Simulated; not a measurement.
## FePt (Tetraferroplatinum): the effect of functional

Crystal: FePt (Tetraferroplatinum).

```
CELL_PARAMETERS angstrom
2.72350 0.00000 0.00000
0.00000 2.72350 0.00000
0.00000 0.00000 3.72000
ATOMIC_POSITIONS crystal
Pt 0.50000 0.50000 0.50000
Fe 0.00000 0.00000 0.00000
```

Alike in all runs:

```yaml
Program: an electronic-structure code
Task: band structure
Potentials_or_basis: all-electron LAPW, scalar-relativistic
Cutoff: 282 eV (chosen from the basis error)
Basis_error_allowed: 0.001 eV/atom
k_mesh: 10 × 10 × 7
Occupations: fermi-dirac, width 0.05 eV
Spin: collinear spin, ferromagnetic start
Starting_moments: "[0.0, 3.0] μB"
```

| functional | pressure (GPa) | moment (μB) |
| --- | --- | --- |
| PBEsol | ? | ? |
| LDA | -12.7 | 3.22 |
| r2SCAN | 2.4 | 3.60 |

Question: What does the run with functional PBEsol give?

Answer: Pressure -6.0 GPa; moment 3.28 μB.

Runs at the PBE level aren't shown here.

Timing: 3 timed runs behind this (inputs of 2 atoms) needed 56 s to 1.8 min of wall time each, on 2 threads of Arm Neoverse V1. The hosts were shared, so the times are rough. The program was a development build.
